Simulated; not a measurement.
The calculation used an electronic-structure code, DFT PBE, scalar-relativistic, plane waves, PAW. Settings: cutoff 420 eV, Γ-centred meshes no coarser than 0.19 Å⁻¹ for metals and 0.3 Å⁻¹ for insulators (2π included), Gaussian smearing.

These are static lattice energies at zero pressure. The comparison covers the computed candidates alone. For metals, differences of a few meV/atom aren't resolved. Spin–orbit coupling is left out. No run is spin-polarised.

Q: Which is lower for OsSe2, the cubic Laves (C15) or the pyrite structure, and by how much?

A: The pyrite structure, by 2114 meV/atom. It takes 18.1 Å³/atom against 18.1.

Cost: 4 of the runs behind this (PBE cell relaxation) took 33 s to 2.6 min of wall time each, on one thread of AMD EPYC 7R43 (Zen 3) or Intel Xeon at 2.7 GHz (where recorded). Some shared hosts; development build.
